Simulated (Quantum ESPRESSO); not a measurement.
# InP (Fm-3m) in Quantum ESPRESSO: reference runs

Aim: a first look at InP with PBE, on the cell as given and on a disturbed one.

Everything below comes from runs of Quantum ESPRESSO 7.5. Logs are shortened: lines on timing, memory, paths and dates and some standing lists are left out, and cuts for length are marked.

### Step 1. Starting point

The structure is cubic, space group Fm-3m (No. 225). Conventional cell: a = 5.538 Å, b = 5.538 Å, c = 5.538 Å, α = 90.00°, β = 90.00°, γ = 90.00°. In (site symmetry m-3m) is surrounded by 6 P at 2.77 Å. Around P (site symmetry m-3m) lie 6 In at 2.77 Å.

Measurements of this composition are mostly on another form, of space group No. 216.

### Step 2. Single point, PBE

Contents of pw.in:

```
&CONTROL
  calculation = 'scf'
  prefix = 'pwscf'
  outdir = './tmp'
  pseudo_dir = './pseudo'
  tprnfor = .true.
  tstress = .true.
  disk_io = 'low'
/
&SYSTEM
  ibrav = 0
  nat = 2
  ntyp = 2
  ecutwfc = 55
  ecutrho = 440
  nbnd = 15
  occupations = 'smearing'
  smearing = 'fd'
  degauss = 0.00367493
/
&ELECTRONS
  conv_thr = 4d-10
  electron_maxstep = 120
  mixing_beta = 0.5
/
ATOMIC_SPECIES
In   114.8180 In.pbe-dn-rrkjus_psl.0.2.2.UPF
P     30.9738 P.pbe-n-rrkjus_psl.1.0.0.UPF
CELL_PARAMETERS angstrom
   0.0000000000    2.7688340000    2.7688340000
   2.7688340000    0.0000000000    2.7688340000
   2.7688340000    2.7688340000    0.0000000000
ATOMIC_POSITIONS crystal
In     0.0000000000    0.0000000000    0.0000000000
P      0.5000000000    0.5000000000    0.5000000000
K_POINTS automatic
8 8 8 0 0 0
```

Contents of pp_density.in:

```
&INPUTPP
  prefix = 'pwscf'
  outdir = './tmp'
  filplot = 'density.dat'
  plot_num = 0
/
&PLOT
  nfile = 1
  filepp(1) = 'density.dat'
  iflag = 3
  output_format = 6
  fileout = 'density.cube'
/
```

Contents of pp_potential.in:

```
&INPUTPP
  prefix = 'pwscf'
  outdir = './tmp'
  filplot = 'potential.dat'
  plot_num = 11
/
&PLOT
  nfile = 1
  filepp(1) = 'potential.dat'
  iflag = 3
  output_format = 6
  fileout = 'potential.cube'
/
```

Potentials or basis: SSSP 1.3 efficiency PBE.

Command:

```
OMP_NUM_THREADS=1 pw.x -in pw.in > pw.out
OMP_NUM_THREADS=1 pp.x -in pp_density.in > pp_density.out
OMP_NUM_THREADS=1 pp.x -in pp_potential.in > pp_potential.out
```

pw.out:

```text
This program is part of the open-source Quantum ESPRESSO suite
     for quantum simulation of materials; please cite
         "P. Giannozzi et al., J. Phys.:Condens. Matter 21 395502 (2009);
         "P. Giannozzi et al., J. Phys.:Condens. Matter 29 465901 (2017);
         "P. Giannozzi et al., J. Chem. Phys. 152 154105 (2020);
     in publications or presentations arising from this work. More details at

     file In.pbe-dn-rrkjus_psl.0.2.2.UPF: wavefunction(s)  5S renormalized
     Message from routine setup:
     using ibrav=0 with symmetry is DISCOURAGED, use correct ibrav instead

     G-vector sticks info
     --------------------
     sticks:   dense  smooth     PW     G-vecs:    dense   smooth      PW
     Sum        1663     835    253                44735    15665    2685

     Using Slab Decomposition

     bravais-lattice index     =            0
     lattice parameter (alat)  =       7.3996  a.u.
     unit-cell volume          =     286.4952 (a.u.)^3
     number of atoms/cell      =            2
     number of atomic types    =            2
     number of electrons       =        18.00
     number of Kohn-Sham states=           15
     kinetic-energy cutoff     =      55.0000  Ry
     charge density cutoff     =     440.0000  Ry
     scf convergence threshold =      4.0E-10
     mixing beta               =       0.5000
     number of iterations used =            8  plain     mixing
     Exchange-correlation= PBE
                           (   1   4   3   4   0   0   0)

     celldm(1)=   7.399643  celldm(2)=   0.000000  celldm(3)=   0.000000
     celldm(4)=   0.000000  celldm(5)=   0.000000  celldm(6)=   0.000000

     crystal axes: (cart. coord. in units of alat)
               a(1) = (   0.000000   0.707107   0.707107 )
               a(2) = (   0.707107   0.000000   0.707107 )
               a(3) = (   0.707107   0.707107   0.000000 )

     reciprocal axes: (cart. coord. in units 2 pi/alat)
               b(1) = ( -0.707107  0.707107  0.707107 )
               b(2) = (  0.707107 -0.707107  0.707107 )
               b(3) = (  0.707107  0.707107 -0.707107 )

     PseudoPot. # 1 for In read from file:
     In.pbe-dn-rrkjus_psl.0.2.2.UPF
     Pseudo is Ultrasoft + core correction, Zval = 13.0
     Generated using "atomic" code by A. Dal Corso  v.5.0.99 svn rev. 10869
     Using radial grid of 1241 points,  6 beta functions with:
                l(1) =   0
                l(2) =   0
                l(3) =   1
                l(4) =   1
                l(5) =   2
                l(6) =   2
     Q(r) pseudized with 0 coefficients

     PseudoPot. # 2 for P  read from file:
     P.pbe-n-rrkjus_psl.1.0.0.UPF
     Pseudo is Ultrasoft + core correction, Zval =  5.0
     Generated using "atomic" code by A. Dal Corso  v.5.1
     Using radial grid of 1147 points,  6 beta functions with:
                l(1) =   0
                l(2) =   0
                l(3) =   1
                l(4) =   1
                l(5) =   2
                l(6) =   2
     Q(r) pseudized with 0 coefficients

     atomic species   valence    mass     pseudopotential
     In               13.00   114.81800     In( 1.00)
     P                 5.00    30.97380     P ( 1.00)

     48 Sym. Ops., with inversion, found

   Cartesian axes

     site n.     atom                  positions (alat units)
         1        In     tau(   1) = (   0.0000000   0.0000000   0.0000000  )
         2        P      tau(   2) = (   0.7071068   0.7071068   0.7071068  )

     number of k points=    29  Fermi-Dirac smearing, width (Ry)=  0.0037
                       cart. coord. in units 2pi/alat
        k(    1) = (   0.0000000   0.0000000   0.0000000), wk =   0.0039062
        k(    2) = (   0.0883883   0.0883883  -0.0883883), wk =   0.0312500
        k(    3) = (   0.1767767   0.1767767  -0.1767767), wk =   0.0312500
        k(    4) = (   0.2651650   0.2651650  -0.2651650), wk =   0.0312500
        k(    5) = (  -0.3535534  -0.3535534   0.3535534), wk =   0.0156250
        k(    6) = (   0.1767767   0.0000000   0.0000000), wk =   0.0234375
[... 21 lines left out ...]
        k(   28) = (  -0.7071068   0.1767767  -0.0000000), wk =   0.0468750
        k(   29) = (  -0.7071068   0.3535534   0.0000000), wk =   0.0234375

     Dense  grid:    44735 G-vectors     FFT dimensions: (  50,  50,  50)

     Smooth grid:    15665 G-vectors     FFT dimensions: (  36,  36,  36)

     Initial potential from superposition of free atoms

     starting charge      17.9961, renormalised to      18.0000
     Starting wfcs are   13 randomized atomic wfcs +    2 random wfcs

     Self-consistent Calculation

     iteration #  1     ecut=    55.00 Ry     beta= 0.50
     Davidson diagonalization with overlap
     ethr =  1.00E-02,  avg # of iterations =  4.9

     Threshold (ethr) on eigenvalues was too large:
     Diagonalizing with lowered threshold

     Davidson diagonalization with overlap
     ethr =  4.69E-04,  avg # of iterations =  2.9

     total energy              =    -158.86197537 Ry
     estimated scf accuracy    <       0.08224594 Ry

     iteration #  2     ecut=    55.00 Ry     beta= 0.50
     Davidson diagonalization with overlap
     ethr =  4.57E-04,  avg # of iterations =  2.2
[... 43 lines left out ...]
     total energy              =    -158.88561227 Ry
     estimated scf accuracy    <          6.0E-10 Ry

     iteration #  9     ecut=    55.00 Ry     beta= 0.50
     Davidson diagonalization with overlap
     ethr =  3.34E-12,  avg # of iterations =  2.2

     End of self-consistent calculation

          k = 0.0000 0.0000 0.0000 (  1989 PWs)   bands (ev):

    -5.2236  -5.2236  -5.2037  -5.2037  -5.2037  -2.9526   8.7958   8.7958
     8.7958   9.5735  16.1345  16.1345  16.1345  17.5257  17.5258

          k = 0.0884 0.0884-0.0884 (  1983 PWs)   bands (ev):

    -5.2311  -5.2311  -5.2042  -5.1934  -5.1934  -2.7584   7.0853   8.8259
     8.8259  10.9720  15.1992  15.6530  15.6530  16.8372  16.8372
[... 83 lines left out ...]
    -5.4943  -5.2448  -5.1904  -5.1063  -5.0991  -0.0091   4.3060   5.4986
     6.9663   8.1538  13.4268  17.5071  17.7964  18.9304  21.6874

          k = 0.0000-0.5303 0.5303 (  1954 PWs)   bands (ev):

    -5.4533  -5.2177  -5.2154  -5.1281  -5.1065   0.1485   3.9700   4.6788
     7.3960   9.2038  14.5066  16.0156  17.5145  17.8669  20.2580

          k =-0.7071 0.0000 0.0000 (  1964 PWs)   bands (ev):

    -5.5302  -5.2576  -5.1769  -5.0920  -5.0920   0.2235   4.1085   6.5401
     6.7312   6.7312  12.8895  18.9321  18.9321  19.2543  21.2600

          k = 0.3536 0.1768 0.0000 (  1974 PWs)   bands (ev):

    -5.3253  -5.2296  -5.2153  -5.1512  -5.1463  -1.6571   4.8859   7.1489
     8.5603  10.9707  13.8956  14.5178  15.2948  17.1533  20.4197

          k =-0.2652-0.4419 0.6187 (  1972 PWs)   bands (ev):
[... 16 lines left out ...]
    -5.4364  -5.2260  -5.2054  -5.1472  -5.1008   0.0469   3.7843   5.4241
     6.4009  10.4751  14.1866  15.1412  16.9600  18.9291  20.4836

          k = 0.0000-0.3536 0.5303 (  1970 PWs)   bands (ev):

    -5.4009  -5.2412  -5.1786  -5.1712  -5.1106  -0.1602   3.6504   5.4538
     6.9930  11.2763  13.2381  15.8263  16.1058  19.2304  19.2536

          k =-0.7071 0.1768-0.0000 (  1984 PWs)   bands (ev):

    -5.4917  -5.2356  -5.1983  -5.1187  -5.0920   0.2443   4.3952   4.9454
     6.1846   9.1362  13.7835  16.3139  18.0438  19.3291  21.6860

          k =-0.7071 0.3536 0.0000 (  1964 PWs)   bands (ev):

    -5.4453  -5.2275  -5.1795  -5.1795  -5.0919   0.2672   4.3380   5.1790
     5.1790  11.4431  13.6306  15.7973  15.7973  20.4064  20.4064

     the Fermi energy is     9.1549 ev

!    total energy              =    -158.88561227 Ry
     estimated scf accuracy    <          5.4E-11 Ry
     smearing contrib. (-TS)   =      -0.00085471 Ry
     internal energy E=F+TS    =    -158.88475757 Ry

     The total energy is F=E-TS. E is the sum of the following terms:
     one-electron contribution =     -45.51145634 Ry
     hartree contribution      =      37.17345647 Ry
     xc contribution           =     -52.01255288 Ry
     ewald contribution        =     -98.53420482 Ry

     convergence has been achieved in   9 iterations

     Forces acting on atoms (cartesian axes, Ry/au):

     atom    1 type  1   force =     0.00000000    0.00000000   -0.00000000
     atom    2 type  2   force =    -0.00000000   -0.00000000    0.00000000

     Total force =     0.000000     Total SCF correction =     0.000000

     Computing stress (Cartesian axis) and pressure

          total   stress  (Ry/bohr**3)                   (kbar)     P=        0.14
   0.00000096   0.00000000   0.00000000            0.14        0.00        0.00
   0.00000000   0.00000096   0.00000000            0.00        0.14        0.00
   0.00000000   0.00000000   0.00000096            0.00        0.00        0.14

=------------------------------------------------------------------------------=
   JOB DONE.
=------------------------------------------------------------------------------=
```

pp_density.out:

```text
This program is part of the open-source Quantum ESPRESSO suite
     for quantum simulation of materials; please cite
         "P. Giannozzi et al., J. Phys.:Condens. Matter 21 395502 (2009);
         "P. Giannozzi et al., J. Phys.:Condens. Matter 29 465901 (2017);
         "P. Giannozzi et al., J. Chem. Phys. 152 154105 (2020);
     in publications or presentations arising from this work. More details at

     file In.pbe-dn-rrkjus_psl.0.2.2.UPF: wavefunction(s)  5S renormalized

     IMPORTANT: XC functional enforced from input :
     Exchange-correlation= PBE
                           (   1   4   3   4   0   0   0)
     Any further DFT definition will be discarded
     Please, verify this is what you really want

     G-vector sticks info
     --------------------
     sticks:   dense  smooth     PW     G-vecs:    dense   smooth      PW
     Sum        1663     835    253                44735    15665    2685

     Using Slab Decomposition

     Calling punch_plot, plot_num =   0
     Writing data to file  density.dat
     Reading data from file  density.dat

     Writing data to be plotted to file density.cube
     Plot Type: 3D                     Output format: Gaussian cube

=------------------------------------------------------------------------------=
   JOB DONE.
=------------------------------------------------------------------------------=
```

It took 33 s on 1 thread of Intel Xeon Platinum 8259CL at 2.50GHz (Skylake/Cascade Lake), shared host; peak memory 0.2 GiB.

Results:

| Property | Result |
| --- | --- |
| Free energy | -2161.7489 eV |
| Pressure | 0.0 GPa |
| Band gap on the k mesh | none (metal or under the smearing width) |

### Step 3. Single point, PBE (atoms moved at random, drawn with an rms of 0.05 Å)

pw.in: that of step 2 with these lines changed.

```diff
@@ -7,3 +7,3 @@
   tstress = .true.
-  disk_io = 'low'
+  disk_io = 'nowf'
 /
@@ -33,4 +33,4 @@
 ATOMIC_POSITIONS crystal
-In     0.0000000000    0.0000000000    0.0000000000
-P      0.5000000000    0.5000000000    0.5000000000
+In    -0.0163310000    0.0035690000    0.0058670000
+P      0.5150290000    0.5015870000    0.4877240000
 K_POINTS automatic
```

Potentials or basis: SSSP 1.3 efficiency PBE.

Command:

```
OMP_NUM_THREADS=1 pw.x -in pw.in > pw.out
```

Run time: 2.7 min. Hardware: 1 thread of Intel Xeon Platinum 8259CL at 2.50GHz (Skylake/Cascade Lake), shared host; peak memory 0.31 GiB.

The run converged. Its results:

* Free energy: -2161.7383 eV
* Pressure: 0.3 GPa
* Largest force: 0.202 eV/Å
* Band gap on the k mesh: none (metal or under the smearing width)

Forces on the atoms (eV/Å):
```
In  -0.104  0.067  0.160
P    0.104 -0.067 -0.160
```

Stress tensor (GPa, compression positive):
```
 0.23  0.02  0.04
 0.02  0.00 -0.03
 0.04 -0.03  0.71
```

Levels at points of the mesh, in eV from the Fermi level:
```tsv
k point	band 6	band 7	band 8	band 9	band 10	band 11	band 12	band 13
(0.00, 0.00, 0.00)	-12.11	-0.36	-0.35	-0.33	0.42	6.86	6.92	6.97
(0.00, 0.00, -0.50)	-10.03	-6.74	0.02	0.04	2.42	3.32	3.35	5.09
(0.00, -0.50, -0.50)	-8.94	-5.06	-2.65	-2.42	-2.35	3.71	9.79	9.82
(0.50, 0.50, 0.50)	-10.02	-6.74	0.02	0.04	2.42	3.33	3.35	5.08
(-0.50, 0.00, 0.00)	-10.04	-6.71	0.03	0.05	2.40	3.31	3.33	5.09
(0.00, -0.50, 0.00)	-10.02	-6.75	0.02	0.03	2.42	3.35	3.35	5.08
(-0.50, 0.00, -0.50)	-8.94	-5.05	-2.67	-2.43	-2.33	3.70	9.79	9.83
(-0.50, -0.50, 0.00)	-8.93	-5.08	-2.62	-2.42	-2.37	3.72	9.79	9.81
```
